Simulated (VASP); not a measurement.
Set up this calculation in VASP 6.6.1, as the native input.

| Item | Value |
| --- | --- |
| Task | single point |
| Functional | PBEsol |
| Potentials or basis | VASP PAW PBE potentials, release 64 (Mg, Si) |
| Cutoff | 520 eV |
| k mesh | 12 × 12 × 10 |
| Occupations | gaussian, width 0.1 eV |
| Spin | no spin polarisation |
| Dipole correction | no |
| Further INCAR settings | ALGO = Normal; EDIFF = 1e-07; NBANDS = 12 |

The structure of MgSi2 lies in POSCAR:

```
MgSi2
1.0
    3.6875127988      0.0000000000      0.0000000000
   -1.8437563994      3.1934797606      0.0000000000
    0.0000000000      0.0000000000      4.8304772843
Mg Si
1 2
Direct
    0.0000000000      0.0000000000      0.0000000000
    0.6666666667      0.3333333333      0.6032872831
    0.3333333333      0.6666666667      0.3967127169
```

The cell comes from a database or a generator and needn't be the stable form of this composition.

One way to write it, as run:

INCAR

```
SYSTEM = MgSi2
PREC = Accurate
ENCUT = 520
EDIFF = 1E-7
ISMEAR = 0
SIGMA = 0.1
LREAL = .False.
LASPH = .True.
NELM = 100
ALGO = Normal
ISIF = 2
LWAVE = .False.
LCHARG = .False.
GGA = PS
NBANDS = 12
```

KPOINTS

```
Automatic mesh
0
Gamma
  12 12 10
  0 0 0
```

Potentials or basis: VASP PAW PBE potentials, release 64 (Mg, Si).

Command:

```bash
$ cat potpaw_PBE.64/Mg/POTCAR potpaw_PBE.64/Si/POTCAR > POTCAR
$ mpirun -np 1 vasp_std > vasp.out
```

It gave:

| Property | Result |
| --- | --- |
| Pressure | 0.0 GPa |
| Largest force | 0.009 eV/Å |
| Band gap on the k mesh | none (metal or under the smearing width) |

Caveat: the PAW data sets were made with another functional, which shifts forces and pressure a little.

Wall time 44 s on 1 thread of Intel(R) Xeon(R) Platinum 8488C (Sapphire Rapids), with other jobs on the host, peak memory 0.25 GiB.
